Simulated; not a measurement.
²⁷Al fingerprints of the forms of Ca₂TiAlSi₂O₉F

All values are calculated (DFT, PBE, plane waves and PAW, scalar-relativistic, 420 eV cutoff), not measured. Q(²⁷Al) = 146.6 mb, I = 5/2. The cells come from the Materials Project (computed, not necessarily observed phases), with the atoms as given. Spin–orbit coupling is left out.

Problem. Rank the structures by their largest ²⁷Al |C_Q|, smallest first.
A.
Ca2TiAlSi2O9F
Space group P-1 (No. 2); a = 5.4450, b = 7.0913, c = 10.4186 Å, α = 106.50°, β = 94.11°, γ = 104.58°.

```
site  Wyckoff  site symmetry       x       y       z
 Ca1       2i              1  0.9977  0.5837  0.8351
 Ca2       2i              1  0.5038  0.0842  0.3323
 Ti5       1b             -1  0.0000  0.0000  0.5000
 Ti6       1g             -1  0.0000  0.5000  0.5000
 Al7       1e             -1  0.5000  0.5000  0.0000
 Al8       1d             -1  0.5000  0.0000  0.0000
 Si9       2i              1  0.0273  0.0933  0.8477
Si10       2i              1  0.5235  0.5903  0.3353
 O13       2i              1  0.2511  0.0214  0.1171
 O14       2i              1  0.1456  0.3350  0.9476
 O15       2i              1  0.7458  0.5368  0.6278
 O16       2i              1  0.4409  0.5913  0.1807
 O17       2i              1  0.2391  0.9617  0.8518
 O18       2i              1  0.6278  0.8264  0.4410
 O21       2i              1  0.8928  0.2158  0.4667
 O22       2i              1  0.9444  0.0954  0.6922
 O23       2i              1  0.7333  0.4588  0.3396
   F       2i              1  0.3997  0.7151  0.9642
```
B.
Ca2TiAlSi2O9F
```
Ca Ti Al Si O F
1.0
     5.42506    0.00000    0.00000
    -1.47293    5.26797    0.00000
    -1.77707   -2.40434    6.49371
Ca Ti Al Si O F
2 1 1 2 9 1
Direct
  0.17100 0.84010 0.75570
  0.82875 0.16149 0.24437
  0.50617 0.49336 0.47818
  0.50106 0.49889 0.00419
  0.17849 0.81020 0.24471
  0.82005 0.19080 0.75685
  0.60641 0.19692 0.88454
  0.18792 0.60984 0.38528
  0.39038 0.80412 0.11470
  0.81385 0.39265 0.61860
  0.25304 0.12005 0.40772
  0.13002 0.25940 0.90800
  0.74372 0.87935 0.59865
  0.86960 0.74147 0.09027
  0.56954 0.42894 0.24652
  0.43001 0.57242 0.76172
```

Solution. B (2.26 MHz), A (9.15 MHz).

Cost: of two timed runs behind this (inputs of 16 to 32 atoms), the shorter took 79 s of wall time and the longer 1.8 min, on one thread of Arm Neoverse V1 or Intel Xeon Platinum 8259CL (Skylake/Cascade Lake). Launch command: `dft run input.yaml --threads 1 --pin off --max-ram 2560MiB --backend cpu --events-out ev --progress --plain --runs-dir out`. The hosts were shared, and the program was a development build.
